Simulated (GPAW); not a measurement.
Crystal: HgSe.

```
CELL_PARAMETERS angstrom
0.00000 2.90461 2.90461
2.90461 0.00000 2.90461
2.90461 2.90461 0.00000
ATOMIC_POSITIONS crystal
Hg 0.00000 0.00000 0.00000
Se 0.50000 0.50000 0.50000
```

Measurements of this composition are mostly on another form, of space group No. 216.

```yaml
Program: GPAW 26.7.0
Task: single point
Functional: PBE
Potentials_or_basis: GPAW PAW data sets (gpaw-data 1.2.1)
Cutoff: 600 eV
Basis: pw
k_mesh: 8 × 8 × 8
Occupations: fermi-dirac, width 0.05 eV
Spin: no spin polarisation
```

On this cell: pressure -0.1 GPa; largest force zero by symmetry; band gap on the k mesh none (metal or under the smearing width).

The same run follows on a disturbed copy (atoms moved at random, drawn with an rms of 0.05 Å):

```
Hg Se
1.0
     0.00000    2.90461    2.90461
     2.90461    0.00000    2.90461
     2.90461    2.90461    0.00000
Hg Se
1 1
Direct
  0.98724 0.00593 0.01160
  0.49772 0.49541 0.51240
```

Q: What does the disturbed cell give?

A: The energy (extrapolated to zero smearing) moves by +0.7 meV/atom; pressure -0.1 GPa; largest force 0.063 eV/Å; band gap on the k mesh none (metal or under the smearing width).

Forces in eV/Å, atoms in the order of the input:
```
Hg  -0.041  0.048  0.000
Se   0.041 -0.048  0.000
```

Of two timed runs behind this (PBE single point; inputs of 2 atoms), the shorter took 14 s of wall time and the longer 1.8 min, on one thread of Arm Neoverse V2. The hosts were shared, so the times are rough.
